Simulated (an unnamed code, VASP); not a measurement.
ZrS in VASP and in the unnamed code

File INCAR:

```
PREC = Accurate ; ENCUT = 520
EDIFF = 1E-7 ; ISMEAR = -1
SIGMA = 0.05 ; LREAL = False
LASPH = True ; NELM = 60
ALGO = Fast ; ISIF = 2
LWAVE = False ; LCHARG = False
GGA = PE ; NBANDS = 16
```

The input KPOINTS:

```
regular mesh
0
Gamma
  11 11 11
```

File POSCAR:

```
ZrS
1.0
    0.0000000000      2.6235080000      2.6235080000
    2.6235080000      0.0000000000      2.6235080000
    2.6235080000      2.6235080000      0.0000000000
Zr S
1 1
Direct
    0.0000000000      0.0000000000      0.0000000000
    0.5000000000      0.5000000000      0.5000000000
```

Input for the unnamed code:

```yaml
crystal:
  lattice:
    - [0.0, 2.623508, 2.623508]
    - [2.623508, 0.0, 2.623508]
    - [2.623508, 2.623508, 0.0]
  atoms:
    - { symbol: Zr, position: [0.0, 0.0, 0.0] }
    - { symbol: S, position: [0.5, 0.5, 0.5] }
kpoints:
  mp_grid: { grid: [11, 11, 11] }
scf:
  occupations: { method: fermi_dirac, width: 0.05 }
hamiltonian:
  xc: pbe
  pseudopotentials:
    kind: all_electron
    lapw: { basis_error: 0.0005 }
    dirac_shells: { Zr: ["3p", "3d"] }
output:
  forces: true
  stress: true
  eigenvalues: true
```

Alike in both runs: task single point; functional PBE; k mesh 11 × 11 × 11; occupations fermi-dirac, width 0.05 eV; no spin polarisation.

```csv
,VASP,unnamed code
version,VASP 6.6.1,unnamed code
potentials or method,"VASP PAW PBE potentials, release 64 (Zr_sv, S)","all-electron LAPW, scalar-relativistic"
plane-wave cutoff (eV),520,see its input
```

```csv
,VASP,unnamed code,unnamed code less VASP
pressure (GPa),-1.3,-1.3,+0.01
```

The unnamed code ran all-electron here, so the differences hold the error of VASP's frozen core and of both bases.

Cost of the runs:

|  | VASP | unnamed code |
| --- | --- | --- |
| wall time | not given | 14 s |
| run on | 1 core | 1 thread |
| processor | Intel Xeon Platinum 8488C (Sapphire Rapids) | Arm Neoverse V1 |
| launch command | `mpirun -np 1 vasp_std > vasp.out` | `dft run input.yaml --threads 1 --pin off --max-ram 2048MiB --backend cpu --events-out ev --progress --plain --runs-dir out` |

Each run was timed once on a shared host, so it is rough. A run may also have computed things that aren't shown. The unnamed code was a development build.
